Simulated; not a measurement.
**Gradients around a point defect in GaN with a Ga vacancy**

Defect: a Ga vacancy, cell charge -3, 47 atoms; a supercell of GaN (wurtzite type, P6_3mc) built from a COD entry, with the ions relaxed around the defect (PBE).

```
CELL_PARAMETERS angstrom
6.36000 0.00000 0.00000
-4.77000 8.26188 0.00000
0.00000 0.00000 10.33200
ATOMIC_POSITIONS crystal
Ga 0.16618 0.22170 0.49739
Ga 0.16793 0.55027 0.00016
Ga 0.16671 0.55528 0.50275
Ga 0.17259 0.89909 0.99932
Ga 0.16788 0.88966 0.50320
Ga 0.66218 0.21625 0.99758
Ga 0.66569 0.22052 0.50315
Ga 0.65930 0.55158 0.99978
Ga 0.66671 0.55547 0.50242
Ga 0.67122 0.89470 0.99838
Ga 0.66613 0.88904 0.50305
Ga 0.33138 0.11410 0.24684
Ga 0.33242 0.11348 0.76012
Ga 0.33002 0.43973 0.24727
Ga 0.33070 0.44098 0.75794
Ga 0.33299 0.77776 0.24963
Ga 0.33315 0.77784 0.75698
Ga 0.83970 0.11348 0.24609
Ga 0.83737 0.11284 0.76014
Ga 0.83212 0.44253 0.24951
Ga 0.83315 0.44345 0.75375
Ga 0.83396 0.77832 0.24974
Ga 0.83239 0.77654 0.75502
N 0.16687 0.22232 0.20604
N 0.16612 0.22191 0.68611
N 0.16611 0.55556 0.19115
N 0.16597 0.55593 0.68974
N 0.16693 0.88873 0.19095
N 0.16557 0.88800 0.69033
N 0.66656 0.22177 0.19018
N 0.66768 0.22311 0.68945
N 0.66822 0.55621 0.19083
N 0.66770 0.55502 0.68949
N 0.66511 0.88749 0.19025
N 0.66564 0.88717 0.69037
N 0.33519 0.10933 0.44075
N 0.33760 0.11108 0.93987
N 0.33610 0.44784 0.44093
N 0.34464 0.45835 0.93699
N 0.33244 0.77718 0.43972
N 0.32689 0.77504 0.94382
N 0.82853 0.10872 0.44038
N 0.82428 0.10738 0.93986
N 0.83310 0.44397 0.43944
N 0.83336 0.44425 0.94111
N 0.83402 0.77813 0.43981
N 0.83684 0.77868 0.94221
```

Atom numbers follow the list; atoms alike are taken as one site, whose name carries the number of the first.

The vacancy sits at fractional position (0.1667, 0.2222, 0.0000).

Level of theory: DFT, PBE, plane waves and PAW (field gradients read without the response of the frozen cores, which leaves them typically 4 to 6 % off), scalar-relativistic, 420 eV cutoff, Γ-centred 4×3×3 k-points, Fermi–Dirac smearing 0.01 eV, cell charge -3.

Conventions: |V_zz| ≥ |V_yy| ≥ |V_xx|, η = (V_xx − V_yy)/V_zz, C_Q = eQV_zz/h.

Moments used: Q(14N) = 20.44 mb; Q(69Ga) = 171.0 mb.

(1) List the sites by distance from the defect with their parameters.

Results:

(1) The run is not spin-polarised.

```csv
site,atoms alike,distance (Å),V_zz (10²¹ V/m²),η,C_Q (MHz)
N37,1,1.96,-5.39,0.21,-2.66
N43,1,1.99,-5.48,0.16,-2.71
N39,1,2.06,-5.56,0.12,-2.75
N24,1,2.13,-5.55,0.04,-2.74
Ga13,1,3.07,-7.64,0.35,-31.6
Ga19,1,3.07,-7.68,0.35,-31.8
Ga15,1,3.09,-7.40,0.37,-30.6
Ga4,1,3.10,-7.10,0.46,-29.3
Ga18,1,3.12,-7.12,0.53,-29.4
Ga9,1,6.04,1.10,0.97,4.54
N40,1,6.65,0.12,0.45,0.062
```

The nearest sites are listed, then the nearest (where missing) and the farthest of each element: 11 of 47 sites, with |V_zz| up to 7.19 on the others.

In the pure host the sites of Ga and N aren't cubic and carry a gradient already, which isn't given here, so their values aren't the defect's effect alone.

The defect repeats with the cell of 47 atoms, so it feels its images. Ga9 and N40 lie about as near to a second image as to the first, so V_zz and η there (zeros too) aren't those beside a lone defect. The shape of the repeated cell lowers the symmetry of the defect's site from 3m to 1, so η and the spread among like neighbours partly reflect the cell. A uniform background compensates the cell's charge. With a gap of 0.6 eV on this mesh, small gradients can still move by 0.1 × 10²¹ V/m² or more as the k-mesh gets denser. Where η is near 1 the sign of V_zz means little.

The run behind this (47 atoms in its input) needed 5.5 min of wall time on 4 threads of Intel Xeon Platinum 8488C (Sapphire Rapids), with a peak memory of 4.5 GiB. Command: `dft run input.yaml --threads 4 --pin off --max-ram 8192MiB --backend cpu --events-out ev --progress --plain --runs-dir out`. The machine was shared with other jobs. The program was a development build.
